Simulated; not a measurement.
A crystal relaxed with r2SCAN has space group P6_3mc (No. 186) and a = 4.000 Å, c = 6.569 Å.

```
atom  site       x       y       z
  Zn    2b  0.3333  0.6667  0.0055
  Xx    2b  0.3333  0.6667  0.3795
```

r2SCAN gives a direct gap of 1.92 eV at Γ. With HSE06 the gap is 2.46 eV and direct, at Γ. Meshes: r2SCAN 12×12×4, HSE06 6×6×4.

**Question.** Which element is Xx?
A. Se
B. S
C. O
D. Te

**Answer.** A. Xx is Se: a 4-atom cell of ZnSe started from a crystallographic database. Around Zn lie 4 Se at 2.45–2.46 Å; around Se lie 4 Zn at 2.45–2.46 Å.

No spin polarisation and no zero-point or thermal motion.

Spin-orbit coupling is left out.

The meshes of the hybrids are coarse, so their gaps aren't converged to the digits shown.

Run times: 7 timed runs behind this (inputs of 4 atoms) took 19 s to 6.3 min of wall time each (median 46 s), on 2 threads of Arm Neoverse N1. The hosts were shared, and the program was a development build.
